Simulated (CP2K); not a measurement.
Crystal: CuO.

```
CELL_PARAMETERS angstrom
2.98818 0.00000 0.00000
1.13460 2.57764 0.00000
1.49075 0.90810 5.20816
ATOMIC_POSITIONS crystal
Cu 0.45623 0.53069 0.48541
Cu 0.97428 0.98587 0.02436
O 0.80166 0.74472 0.73928
O 0.26782 0.23873 0.25095
```

The cell comes from a database or a generator and needn't be the stable form of this composition.

The cell isn't the ideal one: all atoms moved at random.

Base run:

```yaml
Program: CP2K 2026.2
Functional: PBE
Potentials_or_basis: POTENTIAL_UZH Cu GTH-PBE-q11, O GTH-PBE-q6; ccGRB-D basis
Density_cutoff: 9524 eV
k_mesh: 10 × 10 × 5
Occupations: fermi-dirac, width 0.05 eV
Spin: no spin polarisation
```

Its results: band gap on the k mesh none (metal or under the smearing width); pressure 0.9 GPa; largest force 1.986 eV/Å.

The run is repeated on the same cell with these changes: potentials or basis from POTENTIAL_UZH Cu GTH-PBE-q11, O GTH-PBE-q6; ccGRB-D basis to POTENTIAL_UZH Cu GTH-PBE-q11, O GTH-PBE-q6; DZVP-MOLOPT-PBE-GTH basis; basis sets from Cu ccGRB-D-q11, O ccGRB-D-q6 to Cu DZVP-MOLOPT-PBE-GTH-q11, O DZVP-MOLOPT-PBE-GTH-q6. What comes out?

Band gap on the k mesh none (metal or under the smearing width); pressure -0.9 GPa; largest force 1.795 eV/Å.

Caveats: the basis of atomic orbitals isn't converged, which shifts pressures, moduli and gaps; the run has no spin polarisation; semilocal functionals often make such compounds metallic where correlation or magnetic order opens a gap, which also shifts bond lengths; forces of over 1 eV/Å show positions far from the minimum, so gaps and moduli don't describe the material at rest.

Of two timed runs behind this (PBE single point; inputs of 4 atoms), the shorter needed 53 s of wall time and the longer 2.1 min, on 2 MPI ranks of Arm Neoverse V1. Launch command: `OMP_NUM_THREADS=1 mpirun -n 2 cp2k.psmp -i cuo_scf.inp -o cuo_scf.out`. The hosts were shared, so the times are rough.
